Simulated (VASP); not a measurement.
# Li: band structure

Li, Im-3m (no. 229), 1 atom in the cell. PBE; PAW potentials Li_sv (PBE set).

Route: KPOINTS_OPT.

## Input

INCAR:
```
SYSTEM = Li
GGA = PE
ISMEAR = -1
SIGMA = 0.02
LWAVE = .FALSE.
LCHARG = .FALSE.
NBANDS = 26
PREC = Accurate
LASPH = .TRUE.
LREAL = .FALSE.
ALGO = Normal
EDIFF = 1E-7
NELM = 120
GGA_COMPAT = .FALSE.
ENCUT = 800
```

KPOINTS:
```
Automatic mesh
0
Gamma
  25 25 25
  0 0 0
```

KPOINTS_OPT:
```
path GHNGPH,PN
12
line-mode
reciprocal
 0.0000000000  0.0000000000  0.0000000000  G
 0.5000000000 -0.5000000000  0.5000000000  H

 0.5000000000 -0.5000000000  0.5000000000  H
 0.0000000000  0.0000000000  0.5000000000  N

 0.0000000000  0.0000000000  0.5000000000  N
 0.0000000000  0.0000000000  0.0000000000  G

 0.0000000000  0.0000000000  0.0000000000  G
 0.2500000000  0.2500000000  0.2500000000  P

 0.2500000000  0.2500000000  0.2500000000  P
 0.5000000000 -0.5000000000  0.5000000000  H

 0.2500000000  0.2500000000  0.2500000000  P
 0.0000000000  0.0000000000  0.5000000000  N
```

POSCAR:
```
Li
1.0
   -1.7546500000      1.7546500000      1.7546500000
    1.7546500000     -1.7546500000      1.7546500000
    1.7546500000      1.7546500000     -1.7546500000
Li
1
Direct
    0.0000000000      0.0000000000      0.0000000000
```

Commands:
```
cat potpaw_PBE.64/Li_sv/POTCAR > POTCAR
mpirun -np 1 vasp_std > vasp.out
```

## Result

- Smallest gap over path and mesh (eV): 0.000
- Fermi level (eV): 0.452

VASP 6.6.1 took 154 s on 1 core (Intel Xeon 6975P-C (Granite Rapids)), a shared host.
